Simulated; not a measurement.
Where the states of MoSe2 lie

```cif
data_structure
_symmetry_space_group_name_H-M 'R3m:H'
_symmetry_Int_Tables_number 160
_cell_length_a 3.2920
_cell_length_b 3.2920
_cell_length_c 19.3920
_cell_angle_alpha 90.000
_cell_angle_beta 90.000
_cell_angle_gamma 120.000
_cell_volume 182.00
loop_
_atom_site_label
_atom_site_type_symbol
_atom_site_symmetry_multiplicity
_atom_site_Wyckoff_symbol
_atom_site_fract_x
_atom_site_fract_y
_atom_site_fract_z
_atom_site_occupancy
Mo1 Mo 3 a 0.00000 0.00000 0.33330 1
Se1 Se 3 a 0.66667 0.33333 0.08297 1
Se2 Se 3 a 0.33333 0.66667 0.24997 1
```

The runs use the primitive cell with vectors (1.646, 0.950, 6.464), (-1.646, 0.950, 6.464), (0.000, -1.901, 6.464) Å, to which the k mesh refers.

The geometry is COD entry 1528933, unchecked; take it as a test cell.

All numbers below come from an electronic-structure code, DFT, PBE, all-electron LAPW, scalar-relativistic.

Settings: a Γ-centred 14×14×14 k mesh, Fermi–Dirac smearing of 0.08 eV, basis error target 0.5 meV/atom, no spin polarisation.

States per eV and cell, averaged over 0.6 eV, from -5.8 to 3.6 eV, with energies (bin centres) from the valence-band top; empty bins are left out. The partial columns, the largest 3 alone, are projections on Löwdin-orthogonalised atomic shells (those that the program's projection atoms carry: the occupied ones and, for some elements, an empty d or f shell; other empty shells have no column), summed over atoms of an element. Weights on diffuse s and p shells depend on that basis and aren't pure angular character.

| E (eV) | total | Se 4p | Mo 4d | Se 4s |
| --- | --- | --- | --- | --- |
| -5.6 | 3.04 | 1.95 | 0.89 | 0.05 |
| -5.0 | 1.28 | 0.86 | 0.35 | 0.04 |
| -4.4 | 3.10 | 1.91 | 0.83 | 0.20 |
| -3.8 | 2.24 | 1.39 | 0.73 | 0.06 |
| -3.2 | 2.50 | 1.42 | 1.01 | 0.03 |
| -2.6 | 2.47 | 1.42 | 0.96 | 0.04 |
| -2.0 | 3.04 | 2.03 | 0.87 | 0.07 |
| -1.4 | 2.68 | 1.31 | 1.25 | 0.04 |
| -0.8 | 1.77 | 0.63 | 1.07 | 0.02 |
| -0.2 | 0.18 | 0.07 | 0.10 | 0.01 |
| 1.0 | 0.88 | 0.22 | 0.59 | 0.01 |
| 1.6 | 3.74 | 0.99 | 2.53 | 0.07 |
| 2.2 | 3.28 | 1.32 | 1.74 | 0.08 |
| 2.8 | 2.21 | 0.99 | 1.02 | 0.06 |
| 3.4 | 1.55 | 0.78 | 0.66 | 0.04 |

**Question.** Which of the resolved shells contributes most in the top eV of the valence band?

**Answer.** Mo 4d, with 60 % of all states there; Se 4p follows with 35 %.

The run behind this (3 atoms in its input) needed 10 min on one thread (processor not recorded). The program was a development build.
